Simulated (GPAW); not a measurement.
Set up this calculation in GPAW 26.7.0, as an ASE script.

```
Task                : band structure
Functional          : r2SCAN
Potentials or basis : GPAW PAW data sets (gpaw-data 1.2.1)
Cutoff              : 800 eV
Basis               : pw
k mesh              : 6 × 6 × 6
Occupations         : fermi-dirac, width 0.05 eV
Spin                : collinear spin, ferromagnetic start
Starting moments    : [7.0, 0.0, 0.0, 0.0, 0.0] μB
Maxiter             : 150
Band path           : GXMGRX,MR
Band points         : 100
```

Crystal: GdAlO3.

```
Gd Al O
1.0
     3.73533    0.00000    0.00000
     0.00000    3.73533    0.00000
     0.00000    0.00000    3.73533
Gd Al O
1 1 3
Direct
  0.00000 0.00000 0.00000
  0.50000 0.50000 0.50000
  0.50000 0.50000 0.00000
  0.50000 0.00000 0.50000
  0.00000 0.50000 0.50000
```

The cell comes from a database or a generator and needn't be the stable form of this composition.

These files were run (other wordings do the same):

run.py

```python
from ase import Atoms
from ase.dft.bandgap import bandgap
from ase.io import write
from ase.units import GPa
from gpaw import GPAW, PW

atoms = Atoms(['Gd', 'Al', 'O', 'O', 'O'],
              cell=[[3.735328, 0.0, 0.0],
                    [0.0, 3.735328, 0.0],
                    [0.0, 0.0, 3.735328]],
              scaled_positions=[[0.0, 0.0, 0.0],
                                [0.5, 0.5, 0.5],
                                [0.5, 0.5, 0.0],
                                [0.5, 0.0, 0.5],
                                [0.0, 0.5, 0.5]],
              pbc=True)
atoms.set_initial_magnetic_moments([7.0, 0.0, 0.0, 0.0, 0.0])

calc = GPAW(mode=PW(800),
            xc='MGGA_X_R2SCAN+MGGA_C_R2SCAN',
            kpts={'size': (6, 6, 6), 'gamma': True},
            occupations={'name': 'fermi-dirac', 'width': 0.05},
            nbands=38,
            convergence={'density': 1e-05, 'energy': 1e-05},
            maxiter=150,
            txt='gpaw.txt')
atoms.calc = calc
energy = atoms.get_potential_energy()
forces = atoms.get_forces()
stress = atoms.get_stress()
calc.write('gs.gpw')
write('result.traj', atoms)
print(f'Energy: {energy:.6f} eV')
print('Forces (eV/A):')
print(forces.round(4))
print('Stress (GPa):', (stress / GPa).round(3))
print('Moments:', calc.get_magnetic_moments().round(3))
print('Fermi level:', round(calc.get_fermi_level(), 4), 'eV')
print(f'Gap: {bandgap(calc)[0]:.4f} eV, direct: {bandgap(calc, direct=True)[0]:.4f} eV')

path = atoms.cell.bandpath('GXMGRX,MR', npoints=100, eps=1e-4)
bs_calc = calc.fixed_density(kpts=path, symmetry='off', nbands=54,
                             convergence={'bands': 'CBM+6.0', 'eigenstates': 1e-6}, txt='bands.txt')
bs = bs_calc.band_structure()
bs.write('bs.json')
print(f'Gap on the path: {bandgap(bs_calc)[0]:.4f} eV')
```

Potentials or basis: GPAW PAW data sets (gpaw-data 1.2.1), pw.

Run with:

```console
$ OMP_NUM_THREADS=1 python run.py
```

It gave:

```json
{"Pressure": "-4.0 GPa", "Band gap on the k mesh": "3.09 eV, indirect (least direct gap 3.22 eV)", "Band gap along the path": "3.09 eV, indirect (least direct gap 3.22 eV)", "Net moment": "7.00 μB per cell", "Site moments": "Gd +6.89; Al -0.00; O -0.01 μB"}
```

Caveat: one-centre terms of the f shell are cut off; the PAW data sets were made with another functional, which shifts forces and pressure a little; spin-orbit coupling is left out, which moves the levels of the heavy elements; a cell with one magnetic atom can't hold antiferromagnetic order, which such compounds often take; without U or exact exchange the f levels are misplaced, which can shift volumes.

Wall time 10 min on 1 thread of Intel(R) Xeon(R) Platinum 8259CL CPU @ 2.50GHz (Skylake/Cascade Lake), with other jobs on the host, peak memory 1.7 GiB.
